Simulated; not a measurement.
# CrAgO2 (R-3m): notebook

Aim: see how the results for CrAgO2 move with the level of theory and the settings. Levels: r2SCAN, LDA. Tasks: band structure, single point, equation of state.

Everything below comes from runs of the program. Logs are shortened: lines on timing, memory, paths and dates and some standing lists are left out, and cuts for length are marked.

### Step 1. Starting point

Symmetry: R-3m, No. 166, trigonal system. Conventional cell: a = 2.985 Å, b = 2.985 Å, c = 18.510 Å, α = 90.00°, β = 90.00°, γ = 120.00°. Ag (site symmetry -3m) is surrounded by 2 O at 2.07 Å. Cr (site symmetry -3m) is surrounded by 6 O at 2.00 Å. Around O (site symmetry 3m) lie 3 Cr at 2.00 Å and 1 Ag at 2.07 Å.

### Step 2. Band structure, r2SCAN, collinear spin, ferromagnetic start

input.yaml

```yaml
crystal:
  lattice:
    - [1.4925, 0.8616952768, 6.17]
    - [-1.4925, 0.8616952768, 6.17]
    - [0.0, -1.7233905535, 6.17]
  atoms:
    - { symbol: Ag, position: [0.0, 0.0, 0.0] }
    - { symbol: Cr, position: [0.5, 0.5, 0.5], spin: 3.0 }
    - { symbol: O, position: [0.8881, 0.8881, 0.8881] }
    - { symbol: O, position: [0.1119, 0.1119, 0.1119] }
hamiltonian:
  xc: r2scan
  pseudopotentials: { kind: paw }
magnetization:
  spin_polarized: true
kpoints:
  mp_grid: { grid: [10, 10, 10] }
  band_path:
    path:
      - [[0.0, 0.0, 0.0], [0.5, 0.0, 0.0], [0.5, 0.1796697348, -0.1796697348]]
      - [[0.8203302652, 0.5, 0.1796697348], [0.5, 0.5, 0.5], [0.0, 0.0, 0.0], [0.3398348674, 0.0, -0.3398348674]]
      - [[0.6601651326, 0.3398348674, 0.0], [0.5, 0.5, 0.0], [0.6601651326, 0.6601651326, 0.1796697348], [0.5, 0.5, 0.5]]
      - [[0.5, 0.0, 0.0], [0.8203302652, 0.3398348674, 0.3398348674]]
    npoints: 14
scf:
  occupations: { method: fermi_dirac, width: 0.05 }
  n_extra_bands: 10
output:
  forces: true
  stress: true
  eigenvalues: true
  fatbands: false
  write_density: true
  write_potential: true
  elf: true
  volumetric_format: npy
```

Potentials or basis: built-in PAW.

Launch:

```console
> dft run input.yaml --threads 2 --pin off --max-ram 5632MiB --backend cpu --events-out ev --progress --plain --runs-dir out
```

Output:

```text
Warning: RAYON_NUM_THREADS=2 ignored (pool sized by the plan → 2); use --threads N
basis.fft_grid_basis auto: the FFT boxes are laid along the combinations [[1, -1, 0], [0, 1, 0], [0, -1, 1]] of the cell's own vectors, 2.985, 6.406 and 2.985 Å long. The dense box has 24×48×24 points. Along the cell's own vectors, as sized, it would have 48×48×48, 4.00 times as many. Of the 12 symmetry operations that the crystal satisfies within crystal.symmetry.tolerance (time reversal apart; of a slab, those that keep its plane) the dense box along the cell's own vectors carries 12, and the one as laid loses 8 of those. basis.fft_grid_basis: typed keeps the cell's own vectors: state it where this run's energies or levels are differenced outside the engine with another run's, or held beside a run that keeps those vectors. Those combinations have planes normal to reciprocal vector 3, as the cell's own vectors have. Each planar average written beside output.write_density, output.write_potential has a row for each plane of the box: 24. The volumetric files lie along those combinations, not along the cell's own vectors: a cube or XSF file states them, and fields.json those of NumPy files.
scf.n_extra_bands = 10 over 23 filled bands (N_el = 45.0): the run solves 33 bands
Engine: dft, x86_64-unknown-linux-gnu
Pseudopotentials: kind: paw
Pseudopotential: Ag, paw, valence charge 19, recommended cutoff 500 eV (meta_gga), Ag.paw
Pseudopotential: Cr, paw, valence charge 14, recommended cutoff 500 eV (meta_gga), Cr.paw
Pseudopotential: O, paw, valence charge 6, recommended cutoff 500 eV (meta_gga), O.paw
Functional definition: r2SCAN
  parameter k0 = 0.174
  parameter k1 = 0.065
  parameter a1 = 4.9479
  exchange = r2scan_x(k0 = k0, k1 = k1, a1 = a1)
  correlation = r2scan_c
Crystal: 4 atoms, lattice volume = 47.611 Å³
Basis set: ecut = 500 eV, 1205 PW (Γ), FFT grids on a1−a2, a2, −a2+a3, exchange–correlation on 96×192×96 points (64 copies of the dense FFT grid, shifted against one another)
Bands: 33, of which v1, the nominal top of the filled ones, is band 23 counted from 1 (22 counted from 0)
Symmetry: 12 space group operations
Space group: R-3m (ITA 166), of the structure as read, at distance tolerance 3.6e-5 Å
Magnetic group: BNS 166.97 (UNI 1327), of the structure as read, at distance tolerance 3.6e-5 Å
k-points: 116 of 1000
Non-local potential: Ag, projectors of the file, l = 0: 3, l = 1: 2, l = 2: 2, l = 3: 1
Non-local potential: Cr, projectors of the file, l = 0: 3, l = 1: 2, l = 2: 3, l = 3: 1
Non-local potential: O, projectors of the file, l = 0: 2, l = 1: 2, l = 2: 1
PAW form: soft (Blöchl's): semilocal exchange-correlation on the pseudo side does not see the compensation charge
PAW frozen core: Ag, regenerated for the run's functional (the file was generated under x = pbe(κ = 0.804, μ = 0.2195149727645171), c = pbe(β = 0.06672455060314922))
PAW frozen core: Cr, regenerated for the run's functional (the file was generated under x = pbe(κ = 0.804, μ = 0.2195149727645171), c = pbe(β = 0.06672455060314922))
PAW frozen core: O, regenerated for the run's functional (the file was generated under x = pbe(κ = 0.804, μ = 0.2195149727645171), c = pbe(β = 0.06672455060314922))
PAW one-centre angular grid: Ag, 590 points (default); XC on 160 Gauss nodes
PAW one-centre angular grid: Cr, 590 points (default); XC on 160 Gauss nodes
PAW one-centre angular grid: O, 302 points (default); XC on 160 Gauss nodes
Initial density: superposition of atomic densities (chi_scale 0.1, normalization cell, long waves kept (reshape's long-wave potential 0.55 eV rms))
Starting moments: Σ|m| = 3 μB on 1 of 4 sites
Initial wavefunctions: pseudopotential atomic-orbital guess
Functional: x = r2scan, c = r2scan; τ floored in thin density (d = 2e-4 eV/Å³)
SCF iter   1: F=—  HF=-12124.842709 eV  |F-HF|=—  |Δ(HF+E_count)|=         —  Δρ=4.29e-2 (↑4.19e-2 ↓4.29e-2)  dr2=2.35e0  dr2_τ=4.57e-2  dr2_m=3.09e-1  M=2.956 μB ∫|m|=3.088 μB  β_m=1.00  ethr=3.10e-3  ⟨swp⟩=5.6  Hψ=28899  notcnv=0  defer=70
Mixer restart at iter 1: flushing history
preconditioner: auto → Kerker (q_TF=auto, 2.703 Å⁻¹)  [metal: Δε(μ)=0.086 eV  Ē_g=14.946 eV  σ=0.050 eV  W_gap=0.36  n_scr=16 (ndim 8)  ℏωp=29.0 eV  f_vac=0.000  D(μ)=0.55/eV (n_scr^D=2)]
spin=Collinear: Kerker preconditioning applied to the charge; magnetization (m = ρ↑ − ρ↓) channel mixes plain (no charge-response kernel on spin).
SCF iter   2: F=—  HF=-12125.182247 eV  |F-HF|=—  |Δ(HF+E_count)|=   3.40e-1  Δρ=2.35e-2 (↑2.35e-2 ↓2.33e-2)  dr2=1.13e0  dr2_τ=1.05e-2  dr2_m=1.56e-2  M=2.999 μB ∫|m|=3.072 μB  β_m=1.00  ethr=3.10e-3  ⟨swp⟩=2.0  Hψ=15964  notcnv=0  defer=970  κ⁻¹=1.0e0(r=1)
preconditioner: auto → none  [insulator: Δε(μ)=0.339 eV  Ē_g=14.925 eV  σ=0.050 eV  W_gap=0.76  n_scr=16 (ndim 8)  ℏωp=29.0 eV  f_vac=0.000  D(μ)=0.01/eV (n_scr^D=0)  ε∞_Penn≈4.8]
SCF iter   3: F=—  HF=-12125.181607 eV  |F-HF|=—  |Δ(HF+E_count)|=   6.40e-4  Δρ=1.20e-2 (↑1.11e-2 ↓1.20e-2)  dr2=1.03e-1  dr2_τ=5.04e-3  dr2_m=3.01e-3  M=3.000 μB ∫|m|=3.045 μB  β_m=1.00  ethr=2.51e-3  ⟨swp⟩=2.3  Hψ=11538  notcnv=0  defer=1006  κ⁻¹=1.4e-1(r=2)
SCF iter   4: F=—  HF=-12125.240690 eV  |F-HF|=—  |Δ(HF+E_count)|=         —  Δρ=7.36e-3 (↑7.36e-3 ↓6.99e-3)  dr2=3.53e-2  dr2_τ=1.69e-3  dr2_m=6.08e-4  M=3.000 μB ∫|m|=3.057 μB  β_m=1.00  ethr=2.28e-4  ⟨swp⟩=2.5  Hψ=15671  notcnv=0  defer=1056
Mixer restart at iter 4: flushing history
SCF iter   5: F=—  HF=-12125.255200 eV  |F-HF|=—  |Δ(HF+E_count)|=   1.45e-2  Δρ=5.03e-3 (↑5.03e-3 ↓4.91e-3)  dr2=1.62e-2  dr2_τ=8.54e-4  dr2_m=6.72e-6  M=3.000 μB ∫|m|=3.058 μB  β_m=1.00  ethr=7.83e-5  ⟨swp⟩=2.0  Hψ=8754  notcnv=0  defer=1056  κ⁻¹=1.0e0(r=1)
SCF iter   6: F=—  HF=-12125.273913 eV  |F-HF|=—  |Δ(HF+E_count)|=   1.87e-2  Δρ=1.40e-3 (↑1.36e-3 ↓1.40e-3)  dr2=8.73e-4  dr2_τ=6.70e-5  dr2_m=2.54e-5  M=3.000 μB ∫|m|=3.055 μB  β_m=1.00  ethr=3.59e-5  ⟨swp⟩=2.0  Hψ=14024  notcnv=0  defer=1056  κ⁻¹=4.3e-2(r=2)
SCF iter   7: F=—  HF=-12125.275316 eV  |F-HF|=—  |Δ(HF+E_count)|=   1.40e-3  Δρ=5.71e-4 (↑5.21e-4 ↓5.71e-4)  dr2=1.51e-4  dr2_τ=1.11e-5  dr2_m=3.22e-6  M=3.000 μB ∫|m|=3.053 μB  β_m=1.00  ethr=1.94e-6  ⟨swp⟩=2.0  Hψ=11136  notcnv=0  defer=1056  κ⁻¹=8.1e-3(r=3)
SCF iter   8: F=—  HF=-12125.275464 eV  |F-HF|=—  |Δ(HF+E_count)|=   1.49e-4  Δρ=1.40e-4 (↑1.28e-4 ↓1.40e-4)  dr2=9.16e-6  dr2_τ=9.49e-7  dr2_m=2.83e-7  M=3.000 μB ∫|m|=3.051 μB  β_m=1.00  ethr=3.36e-7  ⟨swp⟩=2.5  Hψ=11832  notcnv=0  defer=1056  κ⁻¹=3.9e-4(r=4)
SCF iter   9: F=—  HF=-12125.275479 eV  |F-HF|=—  |Δ(HF+E_count)|=   1.44e-5  Δρ=4.94e-5 (↑4.94e-5 ↓4.84e-5)  dr2=1.14e-6  dr2_τ=1.48e-7  dr2_m=9.93e-9  M=3.000 μB ∫|m|=3.051 μB  β_m=1.00  ethr=2.03e-8  ⟨swp⟩=2.0  Hψ=11703  notcnv=0  defer=1056  κ⁻¹=9.4e-5(r=5)
SCF iter  10: F=—  HF=-12125.275480 eV  |F-HF|=—  |Δ(HF+E_count)|=   1.73e-6  Δρ=2.78e-5 (↑2.78e-5 ↓2.27e-5)  dr2=3.14e-7  dr2_τ=3.13e-8  dr2_m=1.70e-8  M=3.000 μB ∫|m|=3.051 μB  β_m=1.00  ethr=2.53e-9  ⟨swp⟩=2.0  Hψ=11732  notcnv=0  defer=1056  κ⁻¹=1.7e-5(r=6)
SCF iter  11: F=—  HF=-12125.275481 eV  |F-HF|=—  |Δ(HF+E_count)|=   6.55e-7  Δρ=1.20e-5 (↑1.20e-5 ↓1.04e-5)  dr2=7.60e-8  dr2_τ=4.67e-9  dr2_m=3.76e-9  M=3.000 μB ∫|m|=3.051 μB  β_m=1.00  ethr=6.97e-10  ⟨swp⟩=2.0  Hψ=11357  notcnv=0  defer=1056  κ⁻¹=2.3e-6(r=7)
SCF iter  12: F=—  HF=-12125.275481 eV  |F-HF|=—  |Δ(HF+E_count)|=   2.13e-7  Δρ=2.79e-6 (↑2.11e-6 ↓2.79e-6)  dr2=6.98e-9  dr2_τ=2.15e-10  dr2_m=1.34e-10  M=3.000 μB ∫|m|=3.051 μB  β_m=1.00  ethr=1.69e-10  ⟨swp⟩=2.0  Hψ=12368  notcnv=0  defer=1056  κ⁻¹=3.1e-7(r=8)
SCF iter  13: F=-12125.275481 eV  HF=-12125.275481 eV  |F-HF|=3.02e-10  |Δ(HF+E_count)|=   3.84e-8  Δρ=1.94e-6 (↑1.94e-6 ↓1.78e-6)  dr2=8.37e-9  dr2_τ=5.71e-11  dr2_m=3.77e-11  M=3.000 μB ∫|m|=3.051 μB  ethr=1.55e-11  ⟨swp⟩=9.6  Hψ=45764  notcnv=0
SCF 1 converged in 13 iterations: F = -12125.275481 eV  dr2 = 8.37e-9
this state was not tested for a lower state beside it, because the mixer in use, unlike msr1, does not test its closes by its own steps (another_mixer; see scf.mixing.algorithm and scf.lower_state_search)
NSCF: frozen V_eff on 130 k-points
SCF converged after 13 iterations
Magnetization: 3.0000 μB (24.0000 up, 21.0000 down)
Absolute magnetization: 3.0521 μB (∫|ρ↑−ρ↓|, with the PAW one-centre terms)
Spin contamination: 0.0163 ħ² per cell (⟨S²⟩ above its minimum at these occupations)
Per-site moments (μB) at R_I (Å): [(0.00690921059144846, 0.8543984625000001), (2.452703373162588, 0.8247654129979781), (0.01142663949284804, 0.8247654129979781), (0.011426639492848034, 0.8247654129979783)]
Free energy (F): -12125.275481 eV
Harris-Foulkes:  -12125.275481 eV  (|F-HF|=3.02e-10)
Internal energy: -12125.275481 eV  (E = F + TS)
E sigma→0 (E₀):  -12125.275481 eV
Fermi energy:    13.160959 eV
--- Per-component energies (eV) ---
  E_band       = -554.915888
  E_kinetic    = 1220.680905
  E_local      = -4614.957614  (includes V_loc(G=0)·N_el)
  E_nonlocal   = 259.254786
  E_hartree    = 1977.927519
  E_xc         = -461.125913
  E_vxc        = -671.027007  (∫ρ·V_xc dr)
  E_paw        = -5446.944086  (= ΣΔE_a)
  E_vpaw       = -749.223534  (= ΣTr[D̂ρ^β])
  E_aug_tail   = 0.002279  (compensation charges beyond the density's cutoff)
  E_vtau       = 44.496800  (kinetic-family band-sum trace: ∫τ·v_τ [+ j·A + Jᵃ·Aᵃ] dr)
  E_ewald      = -5059.267837
  E_core_change = -0.845520  (= ΣΔE_core)
  E_smearing   = -0.000000  (= −TS)
  E_closure    = 0.000000  (closes the sum)
  Σ components = -12125.275481   (vs F -12125.275481, Δ=0.00e0)
--- Forces (eV/Å), atoms counted from 1 ---
  atom   1  Ag     0.00000000     0.00000000     0.00000000
  atom   2  Cr     0.00000000     0.00000000     0.00000000
  atom   3  O      0.00000000    -0.00000000    -0.57329224
  atom   4  O      0.00000000     0.00000000     0.57329224
  max |Σ_I F_I| component: 1.11e-16 eV/Å
--- Stress (GPa, compression-positive) ---
       -0.435471       0.000000       0.000000
        0.000000      -0.435471       0.000000
        0.000000       0.000000       1.675574
  P = ⅓ Tr σ = 0.2682 GPa (2.682 kbar)
--- Band table (eV; the first three rows and the last of 232) ---
  k-point 0 ↑: bands = ["-81.5432", "-63.1481", "-44.1943", "-44.1186", "-44.1186", "-33.3586", "-33.2699", "-33.2699", "-8.2774", "-6.8347", "4.5487", "6.9455", "6.9682", "6.9682", "8.1962", "8.1962", "8.8551", "9.2428", "9.2428", "10.0404", "10.0404", "11.1175", "11.1175", "11.3913", "14.4290", "16.0899", "16.0899", "18.8731", "21.3119", "24.4685", "29.3726", "30.4480", "30.4480"]
  k-point 1 ↑: bands = ["-81.5425", "-63.1463", "-44.1934", "-44.1269", "-44.1207", "-33.3556", "-33.2867", "-33.2736", "-8.1818", "-6.8455", "4.6714", "6.6922", "7.0354", "7.1301", "8.1337", "8.3142", "8.9641", "9.2211", "9.2765", "9.5028", "9.7456", "11.2914", "11.3788", "11.4442", "14.5795", "15.8065", "16.0475", "19.3465", "21.6133", "24.8769", "28.5615", "29.3175", "30.5756"]
  k-point 2 ↑: bands = ["-81.5407", "-63.1417", "-44.1910", "-44.1487", "-44.1263", "-33.3478", "-33.3302", "-33.2832", "-7.9230", "-6.8759", "4.9968", "6.2443", "7.2075", "7.4303", "7.9593", "8.4733", "8.6267", "8.9842", "8.9858", "9.4991", "9.6335", "11.4010", "11.6302", "11.7101", "14.7799", "15.4718", "15.9664", "20.3618", "22.3824", "25.7621", "26.3293", "27.6021", "29.5624"]
  k-point 115 ↓: bands = ["-81.5365", "-59.4880", "-44.1859", "-44.1138", "-44.1138", "-29.5866", "-29.5866", "-29.5810", "-8.0898", "-6.9448", "6.2731", "6.7153", "7.2848", "7.6971", "7.6971", "8.2129", "8.2129", "8.5167", "8.5167", "10.7454", "10.7454", "15.4351", "15.4351", "15.4976", "16.2487", "17.4128", "17.4128", "18.0510", "22.3615", "25.2655", "29.6836", "31.4669", "31.4669"]
```

Wall time 31 s (2 threads of AMD EPYC 7R43 (Zen 3), shared host); peak memory 0.78 GiB.

Results:

| Quantity | Value |
| --- | --- |
| Free energy | -12125.2755 eV |
| Pressure | 0.3 GPa |
| Largest force | 0.573 eV/Å |
| Band gap on the k mesh | 1.43 eV, indirect (least direct gap 1.88 eV) |
| Band gap along the path | 1.43 eV, indirect (least direct gap 2.15 eV) |
| Net moment | 3.00 μB per cell |
| Absolute moment | 3.05 μB per cell |
| Site moments | Ag +0.01; Cr +2.45; O +0.01 μB |

Forces on the atoms (eV/Å):
```
Ag   0.000  0.000  0.000
Cr   0.000  0.000  0.000
O    0.000  0.000 -0.573
O    0.000  0.000  0.573
```

Stress tensor (GPa, compression positive):
```
-0.44  0.00  0.00
 0.00 -0.44  0.00
 0.00  0.00  1.68
```

Levels at the corners of the path, in eV from the valence-band top:
Spin up:
```csv
point,band 20,band 21,band 22,band 23,band 24,band 25,band 26,band 27,band 28,band 29
Γ,-2.33,-2.33,-1.25,-1.25,-0.98,2.06,3.72,3.72,6.50,8.94
L,-2.41,-1.25,-0.82,-0.73,-0.47,2.95,3.42,3.58,6.77,11.02
B1,-2.75,-1.50,-1.20,-0.40,-0.02,3.21,3.25,5.84,6.77,8.97
B,-2.75,-1.50,-1.20,-0.40,-0.02,3.21,3.25,5.84,6.77,8.97
Z,-1.64,-1.64,-1.29,-1.29,-0.23,3.06,3.59,3.59,5.14,9.31
Γ,-2.33,-2.33,-1.25,-1.25,-0.98,2.06,3.72,3.72,6.50,8.94
X,-2.72,-1.50,-1.20,-0.39,-0.04,3.22,3.22,6.13,6.51,8.92
Q,-2.72,-1.50,-1.20,-0.39,-0.04,3.22,3.22,6.13,6.51,8.92
F,-2.75,-2.02,-0.73,-0.64,-0.18,3.10,3.20,3.71,7.47,9.62
P1,-2.75,-1.85,-0.73,-0.68,-0.24,2.98,3.29,3.67,7.36,9.92
Z,-1.64,-1.64,-1.29,-1.29,-0.23,3.06,3.59,3.59,5.14,9.31
L,-2.41,-1.25,-0.82,-0.73,-0.47,2.95,3.42,3.58,6.77,11.02
P,-2.75,-1.85,-0.73,-0.68,-0.24,2.98,3.29,3.67,7.36,9.92
```
Spin down:
```
point  band 17  band 18  band 19  band 20  band 21  band 22  band 23  band 24  band 25  band 26
    Γ    -3.44    -2.95    -2.95    -2.31    -2.31     1.43     3.07     3.07     4.15     5.16
    L    -4.19    -2.90    -2.74    -2.36    -0.77     2.20     3.60     4.05     4.19     4.87
   B1    -3.91    -3.71    -3.15    -2.61    -1.02     3.35     3.89     3.93     4.70     4.72
    B    -3.91    -3.71    -3.15    -2.61    -1.02     3.35     3.89     3.93     4.70     4.72
    Z    -4.16    -3.85    -3.85    -1.62    -1.62     3.07     3.07     3.13     3.88     5.04
    Γ    -3.44    -2.95    -2.95    -2.31    -2.31     1.43     3.07     3.07     4.15     5.16
    X    -3.91    -3.67    -3.19    -2.61    -1.02     3.34     3.91     3.92     4.69     4.70
    Q    -3.91    -3.67    -3.19    -2.61    -1.02     3.34     3.91     3.92     4.69     4.70
    F    -3.53    -3.40    -2.84    -2.74    -1.09     2.84     3.20     4.06     4.07     4.69
   P1    -3.66    -3.05    -2.75    -2.63    -1.00     2.52     3.39     4.06     4.07     4.76
    Z    -4.16    -3.85    -3.85    -1.62    -1.62     3.07     3.07     3.13     3.88     5.04
    L    -4.19    -2.90    -2.74    -2.36    -0.77     2.20     3.60     4.05     4.19     4.87
    P    -3.66    -3.05    -2.75    -2.63    -1.00     2.52     3.39     4.06     4.07     4.76
```

Caveat: the magnetic or orbital state may not be the lowest; a cell with one magnetic atom can't hold antiferromagnetic order, which such compounds often take; the PAW data sets come from PBE, with cores solved anew for the run's functional, which leaves a small shift of forces and pressure.

[end of part 1 of 2]
